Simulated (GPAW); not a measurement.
# Cr (Im-3m) in GPAW: settings compared, part 2 of 2

GPAW 26.7.0. The steps go on from the part before.

**4. Band structure, revTPSS, collinear spin, ferromagnetic start**

The input, run.py:

```python
import spglib
from ase import Atoms
from ase.dft.bandgap import bandgap
from ase.io import read, write
from ase.units import GPa
from gpaw import GPAW, PW

atoms = read('Cr.cif')
cell, positions, numbers = spglib.find_primitive(
    (atoms.cell[:], atoms.get_scaled_positions(), atoms.numbers), symprec=1e-4)
atoms = Atoms(numbers, cell=cell, scaled_positions=positions, pbc=True)
atoms.set_initial_magnetic_moments([3.0])

calc = GPAW(mode=PW(600),
            xc='MGGA_X_REVTPSS+MGGA_C_REVTPSS',
            kpts={'size': (10, 10, 10), 'gamma': True},
            occupations={'name': 'fermi-dirac', 'width': 0.05},
            nbands=11,
            convergence={'density': 1e-05, 'energy': 1e-05},
            eigensolver='davidson',
            maxiter=150,
            txt='gpaw.txt')
atoms.calc = calc
energy = atoms.get_potential_energy()
forces = atoms.get_forces()
stress = atoms.get_stress()
calc.write('gs.gpw')
write('result.traj', atoms)
print(f'Energy: {energy:.6f} eV')
print('Forces (eV/A):')
print(forces.round(4))
print('Stress (GPa):', (stress / GPa).round(3))
print('Moments:', calc.get_magnetic_moments().round(3))
print('Fermi level:', round(calc.get_fermi_level(), 4), 'eV')
print(f'Gap: {bandgap(calc)[0]:.4f} eV, direct: {bandgap(calc, direct=True)[0]:.4f} eV')

path = atoms.cell.bandpath('GHNGPH,PN', npoints=100, eps=1e-4)
bs_calc = calc.fixed_density(kpts=path, symmetry='off', nbands=18,
                             convergence={'bands': 'CBM+6.0', 'eigenstates': 1e-6}, txt='bands.txt')
bs = bs_calc.band_structure()
bs.write('bs.json')
print(f'Gap on the path: {bandgap(bs_calc)[0]:.4f} eV')
```

The input, Cr.cif:

```cif
data_Cr
_cell_length_a 2.96889936
_cell_length_b 2.96889936
_cell_length_c 2.96889936
_cell_angle_alpha 90.00000000
_cell_angle_beta 90.00000000
_cell_angle_gamma 90.00000000
_space_group_name_H-M_alt 'Im-3m'
_space_group_name_Hall '-I 4 2 3'
_space_group_IT_number 229
loop_
_space_group_symop_operation_xyz
'x,y,z'
'-x,-y,-z'
'-y,x,z'
'y,-x,-z'
'-x,-y,z'
'x,y,-z'
'y,-x,z'
'-y,x,-z'
'x,-y,-z'
'-x,y,z'
'-y,-x,-z'
'y,x,z'
'-x,y,-z'
'x,-y,z'
'y,x,-z'
'-y,-x,z'
'z,x,y'
'-z,-x,-y'
'z,-y,x'
'-z,y,-x'
'z,-x,-y'
'-z,x,y'
'z,y,-x'
'-z,-y,x'
'-z,x,-y'
'z,-x,y'
'-z,-y,-x'
'z,y,x'
'-z,-x,y'
'z,x,-y'
'-z,y,x'
'z,-y,-x'
'y,z,x'
'-y,-z,-x'
'x,z,-y'
'-x,-z,y'
'-y,z,-x'
'y,-z,x'
'-x,z,y'
'x,-z,-y'
'-y,-z,x'
'y,z,-x'
'-x,-z,-y'
'x,z,y'
'y,-z,-x'
'-y,z,x'
'x,-z,y'
'-x,z,-y'
'x+1/2,y+1/2,z+1/2'
'-x+1/2,-y+1/2,-z+1/2'
'-y+1/2,x+1/2,z+1/2'
'y+1/2,-x+1/2,-z+1/2'
'-x+1/2,-y+1/2,z+1/2'
'x+1/2,y+1/2,-z+1/2'
'y+1/2,-x+1/2,z+1/2'
'-y+1/2,x+1/2,-z+1/2'
'x+1/2,-y+1/2,-z+1/2'
'-x+1/2,y+1/2,z+1/2'
'-y+1/2,-x+1/2,-z+1/2'
'y+1/2,x+1/2,z+1/2'
'-x+1/2,y+1/2,-z+1/2'
'x+1/2,-y+1/2,z+1/2'
'y+1/2,x+1/2,-z+1/2'
'-y+1/2,-x+1/2,z+1/2'
'z+1/2,x+1/2,y+1/2'
'-z+1/2,-x+1/2,-y+1/2'
'z+1/2,-y+1/2,x+1/2'
'-z+1/2,y+1/2,-x+1/2'
'z+1/2,-x+1/2,-y+1/2'
'-z+1/2,x+1/2,y+1/2'
'z+1/2,y+1/2,-x+1/2'
'-z+1/2,-y+1/2,x+1/2'
'-z+1/2,x+1/2,-y+1/2'
'z+1/2,-x+1/2,y+1/2'
'-z+1/2,-y+1/2,-x+1/2'
'z+1/2,y+1/2,x+1/2'
'-z+1/2,-x+1/2,y+1/2'
'z+1/2,x+1/2,-y+1/2'
'-z+1/2,y+1/2,x+1/2'
'z+1/2,-y+1/2,-x+1/2'
'y+1/2,z+1/2,x+1/2'
'-y+1/2,-z+1/2,-x+1/2'
'x+1/2,z+1/2,-y+1/2'
'-x+1/2,-z+1/2,y+1/2'
'-y+1/2,z+1/2,-x+1/2'
'y+1/2,-z+1/2,x+1/2'
'-x+1/2,z+1/2,y+1/2'
'x+1/2,-z+1/2,-y+1/2'
'-y+1/2,-z+1/2,x+1/2'
'y+1/2,z+1/2,-x+1/2'
'-x+1/2,-z+1/2,-y+1/2'
'x+1/2,z+1/2,y+1/2'
'y+1/2,-z+1/2,-x+1/2'
'-y+1/2,z+1/2,x+1/2'
'x+1/2,-z+1/2,y+1/2'
'-x+1/2,z+1/2,-y+1/2'
loop_
_atom_site_label
_atom_site_type_symbol
_atom_site_symmetry_multiplicity
_atom_site_Wyckoff_symbol
_atom_site_fract_x
_atom_site_fract_y
_atom_site_fract_z
_atom_site_occupancy
Cr1 Cr 2 a 0.0000000000 0.0000000000 0.0000000000 1
```

Potentials or basis: GPAW PAW data sets (gpaw-data 1.2.1), pw.

Launch:

```
OMP_NUM_THREADS=1 python run.py
```

It converged, with:

* Free energy: -7.5368 eV
* Pressure: -30.8 GPa
* Band gap along the path: none (metal or under the smearing width)
* Net moment: 0.00 μB per cell

Levels at the corners of the path, in eV from the Fermi level:
Spin up:
```tsv
point	band 1	band 2	band 3	band 4	band 5	band 6
Γ	-7.35	-0.82	-0.82	-0.82	1.01	1.01
H	-3.55	-3.55	1.96	1.96	1.96	8.95
N	-3.82	-2.09	0.89	0.96	1.29	2.29
Γ	-7.35	-0.82	-0.82	-0.82	1.01	1.01
P	-2.05	-2.05	-2.05	1.34	1.34	8.83
H	-3.55	-3.55	1.96	1.96	1.96	8.95
P	-2.05	-2.05	-2.05	1.34	1.34	8.83
N	-3.82	-2.09	0.89	0.96	1.29	2.29
```
Spin down:
```tsv
point	band 1	band 2	band 3	band 4	band 5	band 6
Γ	-7.35	-0.82	-0.82	-0.82	1.01	1.01
H	-3.55	-3.55	1.96	1.96	1.96	8.95
N	-3.82	-2.09	0.89	0.96	1.29	2.29
Γ	-7.35	-0.82	-0.82	-0.82	1.01	1.01
P	-2.05	-2.05	-2.05	1.34	1.34	8.83
H	-3.55	-3.55	1.96	1.96	1.96	8.95
P	-2.05	-2.05	-2.05	1.34	1.34	8.83
N	-3.82	-2.09	0.89	0.96	1.29	2.29
```

Caveat: the starting moments collapsed, and a magnetic state may lie lower; the pressure on the cell as given is tens of GPa; the PAW data sets were made with another functional, which shifts forces and pressure a little.

**5. Equation of state, PBE+D3(BJ), collinear spin, ferromagnetic start**

The input, run.py:

```python
from ase.calculators.mixing import SumCalculator
from ase.eos import EquationOfState
from ase.io import Trajectory
from ase.spacegroup import crystal
from ase.units import GPa
from dftd3.ase import DFTD3
from gpaw import GPAW, PW

# Cr 2a
atoms = crystal(['Cr'],
                basis=[[0.0, 0.0, 0.0]],
                spacegroup=229, setting=1,  # Im-3m
                cellpar=[2.96889936, 2.96889936, 2.96889936, 90.0, 90.0, 90.0],
                primitive_cell=True)
atoms.set_initial_magnetic_moments([3.0])

traj = Trajectory('eos.traj', 'w')
volumes, energies = [], []
for x in [0.94, 0.96, 0.98, 1.0, 1.02, 1.04, 1.06]:
    a = atoms.copy()
    a.set_cell(atoms.cell * x**(1 / 3), scale_atoms=True)
    calc = GPAW(mode=PW(600),
                xc='PBE',
                kpts={'size': (10, 10, 10), 'gamma': True},
                occupations={'name': 'fermi-dirac', 'width': 0.05},
                nbands=11,
                convergence={'density': 1e-05, 'energy': 1e-05},
                maxiter=150,
                txt=f'eos-{x:.2f}.txt')
    a.calc = SumCalculator([calc, DFTD3(method='pbe', damping='d3bj')])
    energies.append(a.get_potential_energy())
    volumes.append(a.get_volume())
    p = -a.get_stress()[:3].mean() / GPa
    calc.write(f'eos-{x:.2f}.gpw')
    traj.write(a)
    print(f'{x:.2f} {volumes[-1]:10.4f} A^3 {energies[-1]:14.6f} eV {p:9.3f} GPa', flush=True)

v0, e0, B = EquationOfState(volumes, energies, eos='birchmurnaghan').fit()
print(f'V0 = {v0:.4f} A^3, E0 = {e0:.6f} eV, B0 = {B / GPa:.2f} GPa')
```

Launch:

```
OMP_NUM_THREADS=1 python run.py
```

The run converged. Its results:

| Item | Value |
| --- | --- |
| Equilibrium volume | 11.22 Å³/atom (rough: see the caveat) |
| Bulk modulus | 276 GPa (rough) |

Energy against volume, from the lowest point:
| volume (Å³/atom) | energy (meV/atom) |
| --- | --- |
| 12.299 | 0.00 |
| 12.561 | 36.60 |
| 12.823 | 78.69 |
| 13.084 | 125.52 |
| 13.346 | 176.61 |
| 13.608 | 231.44 |
| 13.870 | 289.41 |

Caveat: the minimum lies near or beyond the end of the volumes run.

**6. Band structure, PBEsol, collinear spin, ferromagnetic start**

The input, run.py:

```python
from ase import Atoms
from ase.dft.bandgap import bandgap
from ase.io import write
from ase.units import GPa
from gpaw import GPAW, PW, setup_paths

setup_paths.insert(0, '.')

atoms = Atoms(['Cr'],
              cell=[[-1.4844496776, 1.4844496776, 1.4844496776],
                    [1.4844496776, -1.4844496776, 1.4844496776],
                    [1.4844496776, 1.4844496776, -1.4844496776]],
              scaled_positions=[[0.0, 0.0, 0.0]],
              pbc=True)
atoms.set_initial_magnetic_moments([3.0])

calc = GPAW(mode=PW(600),
            xc='PBEsol',
            kpts={'size': (10, 10, 10), 'gamma': True},
            occupations={'name': 'fermi-dirac', 'width': 0.05},
            nbands=11,
            convergence={'density': 1e-05, 'energy': 1e-05},
            maxiter=150,
            txt='gpaw.txt')
atoms.calc = calc
energy = atoms.get_potential_energy()
forces = atoms.get_forces()
stress = atoms.get_stress()
calc.write('gs.gpw')
write('result.traj', atoms)
print(f'Energy: {energy:.6f} eV')
print('Forces (eV/A):')
print(forces.round(4))
print('Stress (GPa):', (stress / GPa).round(3))
print('Moments:', calc.get_magnetic_moments().round(3))
print('Fermi level:', round(calc.get_fermi_level(), 4), 'eV')
print(f'Gap: {bandgap(calc)[0]:.4f} eV, direct: {bandgap(calc, direct=True)[0]:.4f} eV')

path = atoms.cell.bandpath('GHNGPH,PN', npoints=60, eps=1e-4)
bs_calc = calc.fixed_density(kpts=path, symmetry='off', nbands=18,
                             convergence={'bands': 'CBM+6.0', 'eigenstates': 1e-6}, txt='bands.txt')
bs = bs_calc.band_structure()
bs.write('bs.json')
print(f'Gap on the path: {bandgap(bs_calc)[0]:.4f} eV')
```

Potentials or basis: PAW data sets generated in the run's folder for this functional, pw.

Launch:

```
gpaw-setup -f PBEsol Cr
OMP_NUM_THREADS=1 python run.py
```

gpaw.txt:

```text
__  _  _
 | _ |_)|_||  |
 |__||  | ||/\| - 26.7.0

Input parameters:
  mode=PW(ecut=600.0),
  convergence={'density': 1e-05, 'energy': 1e-05},
  kpts=MonkhorstPack(size=(10, 10, 10), gamma=True),
  maxiter=150,
  nbands=11,
  occupations=Occupations(name='fermi-dirac', width=0.05),
  xc=XC(name='PBEsol')

Diagonalizing LCAO Hamiltonian
Converting LCAO to pw mode

       Cr

Atoms  # Å, Bohr magnetons
|   | symbol |        x |        y |        z |    initial magnetic moments |
|---|--------|----------|----------|----------|-----------------------------|
| 0 |     Cr | 0.000000 | 0.000000 | 0.000000 | ( 0.0000,  0.0000,  3.0000) |

Unit cell  # Å
| periodic |         x |         y |         z |  lengths |     angles |
|----------|-----------|-----------|-----------|----------|------------|
|      yes | -1.484450 |  1.484450 |  1.484450 | 2.571142 | 109.471221 |
|      yes |  1.484450 | -1.484450 |  1.484450 | 2.571142 | 109.471221 |
[... 197 lines left out ...]
Total magnetic moment: (0.000000, 0.000000, -0.000006)

Local magnetic moments
|        x |        y |         z |
|----------|----------|-----------|
| 0.000000 | 0.000000 | -0.000004 |  # Cr   0

Fermi level: 9.399
Eigenvalues  # (at kpt = [0.000, 0.000, 0.000])
| band index |      eig [eV] | occ [0-1] |      eig [eV] | occ [0-1] |
|------------|---------------|-----------|---------------|-----------|
|          0 |         2.063 |     1.000 |         2.063 |     1.000 |
|          1 |         8.607 |     1.000 |         8.607 |     1.000 |
|          2 |         8.607 |     1.000 |         8.607 |     1.000 |
|          3 |         8.607 |     1.000 |         8.607 |     1.000 |
|          4 |        10.279 |     0.000 |        10.279 |     0.000 |
|          5 |        10.279 |     0.000 |        10.279 |     0.000 |
|          6 |        20.984 |     0.000 |        20.984 |     0.000 |
|          7 |        20.984 |     0.000 |        20.984 |     0.000 |
|          8 |        20.984 |     0.000 |        20.984 |     0.000 |
|          9 |        31.086 |     0.000 |        31.086 |     0.000 |
|         10 |        31.449 |     0.000 |        31.449 |     0.000 |

No gap
No difference between direct/indirect transitions

Forces  # eV/Ang
|        x |       y |        z |
|----------|---------|----------|
| -0.00000 | 0.00000 | -0.00000 |  # Cr   0

Stress tensor  # eV/Ang^3
|         x |         y |         z |
|-----------|-----------|-----------|
|  0.200619 | -0.000000 | -0.000000 |
| -0.000000 |  0.200619 |  0.000000 |
| -0.000000 |  0.000000 |  0.200619 |

# Writing to gs.gpw (mode='')
```

Hardware: 1 thread of Intel Xeon Platinum 8488C (Sapphire Rapids), shared host.

Results:

| Item | Value |
| --- | --- |
| Free energy | -9.8604 eV |
| Pressure | -32.1 GPa |
| Band gap along the path | none (metal or under the smearing width) |
| Net moment | 0.00 μB per cell |

Levels at the corners of the path, in eV from the Fermi level:
Spin up:
```tsv
point	band 1	band 2	band 3	band 4	band 5	band 6
Γ	-7.34	-0.79	-0.79	-0.79	0.88	0.88
H	-3.59	-3.59	1.99	1.99	1.99	9.22
N	-3.81	-2.06	0.87	0.91	1.14	2.31
Γ	-7.34	-0.79	-0.79	-0.79	0.88	0.88
P	-2.02	-2.02	-2.02	1.19	1.19	8.98
H	-3.59	-3.59	1.99	1.99	1.99	9.22
P	-2.02	-2.02	-2.02	1.19	1.19	8.98
N	-3.81	-2.06	0.87	0.91	1.14	2.31
```
Spin down:
```csv
point,band 1,band 2,band 3,band 4,band 5,band 6
Γ,-7.34,-0.79,-0.79,-0.79,0.88,0.88
H,-3.59,-3.59,1.99,1.99,1.99,9.22
N,-3.81,-2.06,0.87,0.91,1.14,2.31
Γ,-7.34,-0.79,-0.79,-0.79,0.88,0.88
P,-2.02,-2.02,-2.02,1.19,1.19,8.98
H,-3.59,-3.59,1.99,1.99,1.99,9.22
P,-2.02,-2.02,-2.02,1.19,1.19,8.98
N,-3.81,-2.06,0.87,0.91,1.14,2.31
```

Caveat: the starting moments collapsed, and a magnetic state may lie lower; the pressure on the cell as given is tens of GPa.
